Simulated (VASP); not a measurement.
Runs of VASP 6.6.1 on Mg3Sb2. It takes space group P-3m1 (No. 164, trigonal). The conventional cell has a = 4.582 Å, b = 4.582 Å, c = 7.244 Å, α = 90.00°, β = 90.00°, γ = 120.00°. Sb (site symmetry 3m) has 7 Mg at 2.82 to 3.15 Å as nearest neighbours. Mg (site symmetry -3m) is surrounded by 6 Sb at 3.15 Å. Around Mg (site symmetry 3m) lie 4 Sb at 2.82 to 2.86 Å. 

| level | gap on the mesh (eV) | pressure (GPa) | relaxed volume (Å³/atom) | largest force (eV/Å) |
| --- | --- | --- | --- | --- |
| RPBE+D4 | (a) | 0.0 | 25.26 | 0.02 |
| RPBE+D3 | 0.19 | 0.0 | (b) | - |
| PBEsol+D4 | 0.18 | 0.0 | 25.26 | - |
| revPBE+D3 | (c) | 0.0 | 26.00 | 0.01 |
| PBEsol+rVV10 | 0.18 | 0.0 | 25.71 | 0.01 |
| revPBE+D4 | 0.25 | 0.0 | 25.45 | 0.02 |
| RPBE+D3(BJ) | none | 0.0 | 20.34 | 0.01 |
| revPBE+D3(BJ) | 0.26 | 0.0 | 24.68 | 0.01 |

Alike in all rows: task relaxation of cell and atoms; potentials or basis VASP PAW PBE potentials, release 64 (Sb, Mg); no spin polarisation; cell relaxed; k mesh 7 × 7 × 4; cutoff (eV) 600; smearing fermi-dirac 0.05 eV.

Fill in the values left out.

(a) 0.22; (b) 26.36; (c) 0.29.

Caveats: the PAW data sets were made with another functional, which shifts forces and pressure a little; spin-orbit coupling is left out, which moves the levels of the heavy elements (some runs); an odd mesh through Γ misses points on the zone boundary, where band edges often lie (some runs); the volume moved by over 15 % at a fixed basis, so the end points are rough (some runs); the volume moved by -23 % from the deposited cell, more than functionals usually miss (some runs); pairwise dispersion overbinds metals, which lowers pressure and volume (some runs).

A k mesh can miss the band edges, and the runs leave out spin-orbit coupling on Sb.

A gap of «none» marks a metal or a gap under the smearing width.

Runs at the PBE level aren't shown here.

Run times: 8 timed runs behind this (inputs of 5 atoms) took 2.5 to 12 min of wall time each (median 3.1 min), on one MPI rank of Intel Xeon Platinum 8559C (Emerald Rapids). Of these: revPBE+D4 cell relaxation, 2.5 min; RPBE+D4 cell relaxation, 2.5 min; PBEsol+D4 cell relaxation, 2.8 min; RPBE+D3 cell relaxation, 3.3 min; revPBE+D3(BJ) cell relaxation, 4.2 min; RPBE+D3(BJ) cell relaxation, 7.1 min. Launch command: `mpirun -np 1 vasp_std > vasp.out`. The times give a sense of scale, and aren't a controlled comparison. The hosts were shared with other jobs.
